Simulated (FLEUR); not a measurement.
# CsAu under changes of volume

One of the cells (38.600 Å³/atom); the others are scaled copies at fixed shape and fractional positions:

```
Au Cs
1.0
     4.25800    0.00000    0.00000
     0.00000    4.25800    0.00000
     0.00000    0.00000    4.25800
Au Cs
1 1
Cartesian
  0.0000 0.0000 0.0000
  2.1290 2.1290 2.1290
```

| Quantity | Value |
| --- | --- |
| Program | FLEUR MaX-R8.1 (later development tree) |
| Functional | LDA |
| Potentials or basis | all-electron |
| Basis | FLAPW |
| Kmax | 4.1 1/bohr |
| k mesh | 6 × 6 × 6 |
| Occupations | fermi-dirac, width 0.05 eV |
| Spin | no spin polarisation |

| volume (Å³/atom) | energy over the lowest point (meV/atom) | gap on the mesh (eV) |
| --- | --- | --- |
| 36.284 | 0.00 | 0.81 |
| 37.056 | 7.93 | 0.84 |
| 38.600 | 26.96 | 0.90 |
| 40.144 | ? | ? |
| 40.916 | 61.37 | 0.97 |

Problem. What does the run at 40.144 Å³/atom give?

Solution. Energy over the lowest point 49.28 meV/atom; gap on the mesh 0.95 eV.

Worked out: A Birch-Murnaghan fit of order 2 (a polynomial in V^(-2/3)) to the other rows has no minimum within the range. It gives 49.22 meV/atom at 40.144 Å³/atom, against the run's 49.28. A straight line through the other rows of the gap, of slope 1.33 eV per unit of ln V, gives 0.95 eV, against the run's 0.95.

Energies are extrapolated to zero smearing.

Caveats: spin-orbit coupling is left out, which moves the levels of the heavy elements.

A mesh can miss the band edges.

Run times: 5 timed runs behind this (LDA equation of state; inputs of 2 atoms) needed 1.7 to 2.1 min of wall time each (median 2 min), on one thread of Intel Xeon at 2.5 GHz (Skylake/Cascade Lake). Launch command: `inpgen -f crystal.txt -profile fastHighL; fleur_MPI`. The hosts were shared with other jobs.
